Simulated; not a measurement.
# Ta2CN (P4/mmm) in the unnamed code: band structure with HSE06

Aim: the band structure of Ta2CN with HSE06.

Everything below comes from runs of the unnamed code. Logs are shortened: lines on timing, memory, paths and dates and some standing lists are left out, and cuts for length are marked.

## 1. Starting point

The structure is tetragonal, space group P4/mmm (No. 123). Conventional cell: a = 3.147 Å, b = 3.147 Å, c = 4.458 Å, α = 90.00°, β = 90.00°, γ = 90.00°. Ta (site symmetry 4/mmm) has 4 C at 2.23 Å and 2 N at 2.23 Å as nearest neighbours. Ta (site symmetry 4/mmm) is surrounded by 4 N at 2.23 Å and 2 C at 2.23 Å. Around N (site symmetry 4/mmm) lie 6 Ta at 2.23 Å. C (site symmetry 4/mmm) has 6 Ta at 2.23 Å as nearest neighbours.

The cell comes from a database or a generator and needn't be the stable form of this composition.

## 2. Band structure, HSE06

Input file input:

```
crystal:
  lattice:
    - [3.146767, 0.0, 0.0]
    - [0.0, 3.146767, 0.0]
    - [0.0, 0.0, 4.4577]
  atoms:
    - { symbol: Ta, position: [0.5, 0.5, 0.5] }
    - { symbol: Ta, position: [0.0, 0.0, 0.0] }
    - { symbol: "N", position: [0.5, 0.5, 0.0] }
    - { symbol: C, position: [0.0, 0.0, 0.5] }
hamiltonian:
  xc: hse06
  pseudopotentials: { kind: paw }
kpoints:
  mp_grid: { grid: [6, 6, 4] }
  band_path:
    path:
      - [[0.0, 0.0, 0.0], [0.0, 0.5, 0.0], [0.5, 0.5, 0.0], [0.0, 0.0, 0.0], [0.0, 0.0, 0.5], [0.0, 0.5, 0.5], [0.5, 0.5, 0.5], [0.0, 0.0, 0.5]]
      - [[0.0, 0.5, 0.0], [0.0, 0.5, 0.5]]
      - [[0.5, 0.5, 0.0], [0.5, 0.5, 0.5]]
    npoints: 4
scf:
  occupations: { method: fermi_dirac, width: 0.05 }
  n_extra_bands: 10
output:
  forces: true
  stress: true
  eigenvalues: true
  fatbands: false
```

Potentials or basis: unnamed-code PAW.

The log of the run:

```text
Warning: output.stress: scf.convergence.dr2_threshold = 1e-7 eV (the SCF's general default) is looser than the 4e-10 eV advised for a printed stress (1e-10 eV for each atom of the cell: 4). What an SCF threshold leaves in a stress goes as its square root, and in the free energy as the threshold itself, and one threshold admits the most on a small cell: of the crystals measured, under no hybrid functional and no lock of the moments, on runs that ended without the residual-converged pass, on stresses that held no estimate of that error, the worst erred by over 100 MPa in a component at 1e-7 eV an atom and by under 5 at 1e-10. Set scf.convergence.dr2_threshold to 4e-10 eV or tighter. The threshold is an SCF's pass mark: one that does not reach it within its budget of iterations ends unconverged, or closes short of it on a stop that the run arms, and scf.convergence.dr2_threshold's page says what that costs each kind of run
Warning: output.stress: scf.exx.energy_threshold = 1e-6 eV is looser than the 4e-8 eV advised for a stress under a hybrid functional (1e-8 eV for each atom of the cell: 4). Every SCF of the exchange loop can meet its threshold on dr2 while the loop round them stops early: no threshold on dr2 bounds what that leaves in the stress. Set scf.exx.energy_threshold to 4e-8 eV or tighter. The threshold is the loop's pass mark: a loop that does not reach it within its budget of cycles ends unconverged, and scf.exx.energy_threshold's page has the law
scf.n_extra_bands = 10 over 18 filled bands (N_el = 35.0): the run solves 28 bands
GPUs: using 1 of 1 available (devices: 1).
Engine: dft, x86_64-unknown-linux-gnu
Pseudopotentials: kind: paw
Pseudopotential: Ta, paw, valence charge 13, recommended cutoff 420 eV (normal), Ta.paw
Pseudopotential: N, paw, valence charge 5, recommended cutoff 420 eV (normal), N.paw
Pseudopotential: C, paw, valence charge 4, recommended cutoff 420 eV (normal), C.paw
Functional definition: HSE06
  parameter a = 0.25
  parameter omega = 0.11/bohr
  exchange = pbe_x - a*pbe_x_sr(omega) + a*exact_x_sr(omega)
  correlation = pbe_c
device memory: the entry about to start is reckoned to put 0.7 GiB on a device that reports 65.2 GiB free (of which the cap on the GPU budget leaves the run 18.0 GiB)
GPU FFT provider: cuFFT
GPU libraries: cuBLAS 13.8.2, cuFFT 12.4.0, cuSOLVER 12.3.4
Crystal: 4 atoms, lattice volume = 44.141 Å³
Basis set: ecut = 420 eV, 855 PW (Γ), exchange–correlation on 48×48×60 points (8 copies of the dense FFT grid, shifted against one another)
Bands: 28, of which v1, the nominal top of the filled ones, is band 18 counted from 1 (17 counted from 0)
Symmetry: 16 space group operations
Space group: P4/mmm (ITA 123), of the structure as read, at distance tolerance 3.5e-5 Å
k-points: 30 of 144
Non-local potential: Ta, projectors of the file, l = 0: 3, l = 1: 2, l = 2: 2, l = 3: 1
Non-local potential: N, projectors of the file, l = 0: 2, l = 1: 2, l = 2: 1
Non-local potential: C, projectors of the file, l = 0: 2, l = 1: 2, l = 2: 1
PAW form: soft (Blöchl's): semilocal exchange-correlation on the pseudo side does not see the compensation charge
PAW frozen core: Ta, regenerated for the run's functional, and the local potential with it (the file was generated under x = pbe(κ = 0.804, μ = 0.2195149727645171), c = pbe(β = 0.06672455060314922))
PAW frozen core: N, regenerated for the run's functional, and the local potential with it (the file was generated under x = pbe(κ = 0.804, μ = 0.2195149727645171), c = pbe(β = 0.06672455060314922))
PAW frozen core: C, regenerated for the run's functional, and the local potential with it (the file was generated under x = pbe(κ = 0.804, μ = 0.2195149727645171), c = pbe(β = 0.06672455060314922))
PAW one-centre angular grid: Ta, 590 points (default); XC on 64 Gauss nodes
PAW one-centre angular grid: N, 110 points (default); XC on 64 Gauss nodes
PAW one-centre angular grid: C, 110 points (default); XC on 64 Gauss nodes
Initial density: superposition of atomic densities (neutral atoms: chi_scale 0, normalization atom), corrected by the library's trained network
Initial wavefunctions: pseudopotential atomic-orbital guess
GPU buffer pool allocated for 17280 grid points (all kernels)
GPU transforms: local potential and band sums: pruned to the plane-wave sphere, on 24×24×30
Functional: x = pbe(κ = 0.804, μ = 0.2195149727645171), c = pbe(β = 0.06672455060314922), warm-up for x = pbe(κ = 0.804, μ = 0.2195149727645171) + 0.25 (exact − pbe) at short range (hse, ω = 0.20786987370883472 Å⁻¹), c = pbe(β = 0.06672455060314922); HSE06 as pw.x's `hse` composes it (authors' and Libxc's form: `xc: wpbeh`)
SCF iter   1: F=—  HF=-20502.393300 eV  |F-HF|=—  |Δ(HF+E_count)|=         —  Δρ=6.88e-3  dr2=2.98e-2  ethr=1.77e-3  ⟨swp⟩=5.8  Hψ=3264  notcnv=0
preconditioner: auto → Kerker (q_TF=auto, 2.625 Å⁻¹)  [metal: Δε(μ)=0.080 eV  Ē_g=11.596 eV  σ=0.050 eV  W_gap=0.36  n_scr=14 (ndim 8)  ℏωp=24.4 eV  f_vac=0.000  D(μ)=1.00/eV (n_scr^D=6)]
SCF iter   2: F=—  HF=-20502.387907 eV  |F-HF|=—  |Δ(HF+E_count)|=   5.39e-3  Δρ=4.07e-3  dr2=1.12e-2  ethr=8.53e-5  ⟨swp⟩=2.2  Hψ=1503  notcnv=0
iter 3 solved again at ethr=2.90e-7 eV; its pass at ethr=3.21e-5 eV (dr2=1.01e-4 eV) is discarded
SCF iter   3: F=—  HF=-20502.384888 eV  |F-HF|=—  |Δ(HF+E_count)|=   3.02e-3  Δρ=6.08e-4  dr2=1.07e-4  ethr=2.90e-7  ⟨swp⟩=3.0  Hψ=3659  notcnv=0
SCF iter   4: F=—  HF=-20502.384861 eV  |F-HF|=—  |Δ(HF+E_count)|=   2.79e-5  Δρ=1.79e-4  dr2=2.00e-5  ethr=2.90e-7  ⟨swp⟩=3.0  Hψ=1605  notcnv=0
SCF iter   5: F=—  HF=-20502.384854 eV  |F-HF|=—  |Δ(HF+E_count)|=   6.51e-6  Δρ=3.14e-5  dr2=2.49e-7  ethr=5.71e-8  ⟨swp⟩=3.0  Hψ=1487  notcnv=0
SCF iter   6: F=—  HF=-20502.384854 eV  |F-HF|=—  |Δ(HF+E_count)|=   4.24e-8  Δρ=6.41e-6  dr2=1.49e-8  ethr=7.13e-10  ⟨swp⟩=3.4  Hψ=1848  notcnv=0
SCF iter   7: F=—  HF=-20502.384854 eV  |F-HF|=—  |Δ(HF+E_count)|=   2.76e-9  Δρ=1.27e-6  dr2=1.30e-9  ethr=4.25e-11  ⟨swp⟩=2.4  Hψ=1392  notcnv=0
SCF iter   8: F=-20502.384854 eV  HF=-20502.384854 eV  |F-HF|=7.64e-11  |Δ(HF+E_count)|=  1.46e-10  Δρ=3.85e-7  dr2=8.77e-11  ethr=3.70e-12  ⟨swp⟩=3.0  Hψ=1497  notcnv=0
SCF 1 converged in 8 iterations: F = -20502.384854 eV  dr2 = 8.77e-11
device memory: the entry about to start is reckoned to put 1.3 GiB on a device that reports 63.5 GiB free (of which the cap on the GPU budget leaves the run 18.0 GiB)
GPU FFT provider: cuFFT
GPU libraries: cuBLAS 13.8.2, cuFFT 12.4.0, cuSOLVER 12.3.4
Initial density: handed on by an earlier stage of this run
Initial wavefunctions: those handed on with the density
GPU buffer pool allocated for 17280 grid points (all kernels)
GPU transforms: local potential and band sums: pruned to the plane-wave sphere, on 24×24×30
Functional: x = pbe(κ = 0.804, μ = 0.2195149727645171) + 0.25 (exact − pbe) at short range (hse, ω = 0.20786987370883472 Å⁻¹), c = pbe(β = 0.06672455060314922); HSE06 as pw.x's `hse` composes it (authors' and Libxc's form: `xc: wpbeh`)
Exchange kernel: α = 0.2500, screened, ω = 0.2079 Å⁻¹, Wigner–Seitz truncation, v(0) = 1043.3380 eV·Å³, q-mesh 6×6×4, nearest image of the exchange supercell L = 17.83 Å, pair-density grid 15×15×24, without the augmentation charges, whose exchange is taken in its separable form by FFT convolution over the k-point mesh (sized by the pseudopotential files, 24×24×30 at the most), smooth part of the exact exchange by density-matrix convolution in up to 2.82 GiB of GPU memory as planned if the GPU has room (build and FFT work areas not counted)
Frozen-core exchange: fock
iter 1 solved again at ethr=9.77e-5 eV; its pass at ethr=1.00e-1 eV (dr2=3.42e-2 eV) is discarded
SCF iter   1: F=—  HF=-20503.562076 eV  |F-HF|=—  |Δ(HF+E_count)|=         —  Δρ=8.93e-3  dr2=3.81e-2  ethr=9.77e-5  ⟨swp⟩=4.2  Hψ=3931  notcnv=0
preconditioner: auto → Kerker (q_TF=auto, 2.625 Å⁻¹)  [metal: Δε(μ)=0.061 eV  Ē_g=13.280 eV  σ=0.050 eV  W_gap=0.29  n_scr=14 (ndim 8)  ℏωp=24.4 eV  f_vac=0.000  D(μ)=1.04/eV (n_scr^D=6)]
SCF iter   2: F=—  HF=-20503.550014 eV  |F-HF|=—  |Δ(HF+E_count)|=   1.21e-2  Δρ=5.26e-3  dr2=1.42e-2  ethr=9.77e-5  ⟨swp⟩=2.3  Hψ=1558  notcnv=0
SCF iter   3: F=—  HF=-20503.544779 eV  |F-HF|=—  |Δ(HF+E_count)|=   5.24e-3  Δρ=6.23e-4  dr2=8.17e-4  ethr=3.06e-5  ⟨swp⟩=3.0  Hψ=2323  notcnv=0
SCF iter   4: F=—  HF=-20503.552212 eV  |F-HF|=—  |Δ(HF+E_count)|=   7.43e-3  Δρ=8.89e-4  dr2=3.23e-4  ethr=4.05e-7  ⟨swp⟩=4.1  Hψ=2276  notcnv=0
SCF iter   5: F=—  HF=-20503.552081 eV  |F-HF|=—  |Δ(HF+E_count)|=   1.30e-4  Δρ=1.91e-4  dr2=1.31e-5  ethr=4.05e-7  ⟨swp⟩=3.1  Hψ=1732  notcnv=0
SCF iter   6: F=-20503.552144 eV  HF=-20503.552147 eV  |F-HF|=2.75e-6  |Δ(HF+E_count)|=   6.55e-5  Δρ=9.99e-5  dr2=3.76e-6  ethr=2.03e-8  ⟨swp⟩=4.1  Hψ=2266  notcnv=0  defer=1
SCF 2 stopped early in 6 iterations: F = -20503.552144 eV  dr2 = 3.76e-6
hybrid outer 1: dexx = +8.062e-3 eV, tail = 2.24e-5 eV
GPU FFT provider: cuFFT
GPU libraries: cuBLAS 13.8.2, cuFFT 12.4.0, cuSOLVER 12.3.4
GPU buffer pool allocated for 17280 grid points (all kernels)
GPU transforms: local potential and band sums: pruned to the plane-wave sphere, on 24×24×30
Exchange kernel: α = 0.2500, screened, ω = 0.2079 Å⁻¹, Wigner–Seitz truncation, v(0) = 1043.3380 eV·Å³, q-mesh 6×6×4, nearest image of the exchange supercell L = 17.83 Å, pair-density grid 15×15×24, without the augmentation charges, whose exchange is taken in its separable form by FFT convolution over the k-point mesh (sized by the pseudopotential files, 24×24×30 at the most), smooth part of the exact exchange by density-matrix convolution in up to 2.82 GiB of GPU memory as planned if the GPU has room (build and FFT work areas not counted)
Frozen-core exchange: fock
SCF iter   1: F=—  HF=-20503.552134 eV  |F-HF|=—  |Δ(HF+E_count)|=         —  Δρ=8.93e-5  dr2=1.73e-6  ethr=3.20e-7  ⟨swp⟩=4.1  Hψ=2166  notcnv=0
preconditioner: auto → Kerker (q_TF=auto, 2.625 Å⁻¹)  [metal: Δε(μ)=0.068 eV  Ē_g=13.226 eV  σ=0.050 eV  W_gap=0.32  n_scr=14 (ndim 8)  ℏωp=24.4 eV  f_vac=0.000  D(μ)=1.03/eV (n_scr^D=6)]
SCF iter   2: F=—  HF=-20503.552133 eV  |F-HF|=—  |Δ(HF+E_count)|=   6.15e-7  Δρ=2.13e-5  dr2=1.57e-7  ethr=3.96e-9  ⟨swp⟩=3.0  Hψ=1821  notcnv=0
SCF iter   3: F=—  HF=-20503.552133 eV  |F-HF|=—  |Δ(HF+E_count)|=   2.96e-7  Δρ=9.38e-6  dr2=4.45e-8  ethr=2.99e-10  ⟨swp⟩=3.7  Hψ=1881  notcnv=0  defer=3
SCF iter   4: F=-20503.552133 eV  HF=-20503.552133 eV  |F-HF|=1.32e-9  |Δ(HF+E_count)|=   1.07e-8  Δρ=1.99e-6  dr2=2.76e-9  ethr=1.12e-10  ⟨swp⟩=3.1  Hψ=1648  notcnv=0
SCF 3 converged in 4 iterations: F = -20503.552133 eV  dr2 = 2.76e-9
  Residual-converged pass: ⟨swp⟩=3.0  Hψ=1567  notcnv=0  max |occ|·‖R‖ = 2.2e-6 eV (tolerance 2.4e-6 eV)  dr2=2.80e-9  dr2_onsite=2.25e-10  max |Δocc| = 2.0e-11
hybrid outer 2: dexx = +4.926e-7 eV, tail = 1.51e-8 eV, Δε = 1.96e-3 eV (about 5.44e-5 eV left of the loop's levels)
device memory: the entry about to start is reckoned to put 0.5 GiB on a device that reports 29.9 GiB free (of which the cap on the GPU budget leaves the run 18.0 GiB)
NSCF: frozen V_eff on 39 k-points, pencils in batches of 32, up to order 124
hybrid SCF converged: 2 outer / 10 inner (+8 warm-up), last move |dexx| = 4.93e-7 eV, tail = 1.51e-8 eV
Stability not checked: this state was not tested for a lower state beside it, because the functional holds exact exchange (a hybrid, or Hartree-Fock), whose exchange loop this test does not read (fock_operator; see scf.lower_state_search)
Free energy (F): -20503.552134 eV
Frozen-core exchange: fock
Harris-Foulkes:  -20503.552134 eV  (|F-HF|=1.32e-9)
Internal energy: -20503.544195 eV  (E = F + TS)
E sigma→0 (E₀):  -20503.548164 eV
Entropy (-TS):   -0.007939 eV (-1.985 meV/atom)
Fermi energy:    20.691060 eV
--- Per-component energies (eV) ---
  E_band       = -186.674721
  E_kinetic    = 951.464399
  E_local      = -1150.757890  (includes V_loc(G=0)·N_el)
  E_nonlocal   = 102.957245
  E_hartree    = 386.240338
  E_xc         = -437.773778
  E_vxc        = -435.427742  (∫ρ·V_xc dr)
  E_exx        = -94.559223  (= α·E_x^exact, valence–valence)
  E_paw        = -17034.212936  (= ΣΔE_a)
  E_vpaw       = -238.273578  (= ΣTr[D̂ρ^β])
  E_aug_tail   = 0.000363  (compensation charges beyond the density's cutoff)
  E_ewald      = -3220.157377
  E_core_change = -6.745336  (= ΣΔE_core)
  E_smearing   = -0.007939  (= −TS)
  E_closure    = -0.000000  (closes the sum)
  Σ components = -20503.552134   (vs F -20503.552134, Δ=0.00e0)
--- Forces (eV/Å), atoms counted from 1 ---
  atom   1  Ta     0.00000000    -0.00000000     0.00000000
  atom   2  Ta     0.00000000     0.00000000     0.00000000
  atom   3  N      0.00000000     0.00000000     0.00000000
  atom   4  C     -0.00000000     0.00000000     0.00000000
  max |Σ_I F_I| component: 1.87e-29 eV/Å
--- Stress (GPa, compression-positive) ---
       -7.461976       0.000000       0.000000
        0.000000      -7.461976       0.000000
        0.000000       0.000000     -11.657538
  P = ⅓ Tr σ = -8.8605 GPa (-88.605 kbar)
--- Band table (eV; the first three rows and the last of 30) ---
  k-point 0: bands = ["-52.6360", "-52.4477", "-18.1594", "-17.7384", "-17.7384", "-17.4029", "-17.3500", "-17.3500", "0.3033", "4.7589", "13.5730", "14.9685", "15.5929", "15.5929", "18.0452", "18.6047", "18.6463", "18.6463", "18.9188", "18.9188", "21.1916", "21.1997", "23.3390", "23.8804", "24.9056", "24.9056", "27.9224", "28.8117"]
  k-point 1: bands = ["-52.6321", "-52.4518", "-18.0599", "-17.7090", "-17.7090", "-17.5263", "-17.3818", "-17.3818", "0.6646", "5.0617", "12.5752", "15.1506", "15.2971", "15.2971", "15.3581", "17.6569", "17.6569", "17.8610", "20.8313", "20.8313", "21.4683", "22.9699", "23.0576", "24.7913", "24.7913", "25.5315", "28.2189", "30.4022"]
  k-point 2: bands = ["-52.6281", "-52.4561", "-17.8068", "-17.8034", "-17.6725", "-17.6725", "-17.4208", "-17.4208", "1.0755", "5.3801", "11.9229", "13.1387", "15.0531", "15.0531", "16.3177", "16.5863", "17.2935", "17.2935", "22.1581", "22.1834", "22.8199", "22.8199", "23.5101", "23.8610", "23.8610", "26.5665", "29.4322", "31.9532"]
  k-point 29: bands = ["-52.5889", "-52.4177", "-18.0525", "-18.0525", "-17.8055", "-17.8055", "-17.7117", "-17.7112", "1.7450", "6.7639", "12.4074", "13.0212", "13.0212", "14.1091", "14.3558", "14.3558", "20.7375", "20.7375", "22.0703", "22.0703", "24.7578", "25.1033", "25.2771", "25.7999", "25.8939", "27.4845", "31.3828", "33.3061"]
```

It took 84 s on 1 × NVIDIA H100 80GB HBM3 with 2 threads of AMD EPYC 7R13 (Zen 3), shared host; peak memory 2.4 GiB.

Results:

```
Free energy            : -20503.5521 eV
Pressure               : -8.9 GPa
Band gap on the k mesh : none (metal or under the smearing width)
```

Levels at the corners of the path, in eV from the Fermi level:
```csv
point,band 16,band 17,band 18,band 19,band 20,band 21
Γ,-2.09,-2.04,-2.04,-1.77,-1.77,0.50
X,-6.16,0.73,0.88,0.88,2.21,2.84
M,-3.76,-3.76,-2.73,2.62,2.69,4.05
Γ,-2.09,-2.04,-2.04,-1.77,-1.77,0.50
Z,-4.10,-3.40,-3.40,1.47,1.49,2.13
R,-6.78,2.31,2.48,2.51,2.65,3.15
A,-6.34,0.05,0.05,1.38,1.38,4.07
Z,-4.10,-3.40,-3.40,1.47,1.49,2.13
X,-6.16,0.73,0.88,0.88,2.21,2.84
R,-6.78,2.31,2.48,2.51,2.65,3.15
M,-3.76,-3.76,-2.73,2.62,2.69,4.05
A,-6.34,0.05,0.05,1.38,1.38,4.07
```

Caveat: the pressure holds a Pulay correction of +0.3 GPa for the finite cutoff; spin-orbit coupling is left out, which moves the levels of the heavy elements; the PAW data sets come from PBE, with cores solved anew for the run's functional, which leaves a small shift of forces and pressure; the thresholds are loose for stress.
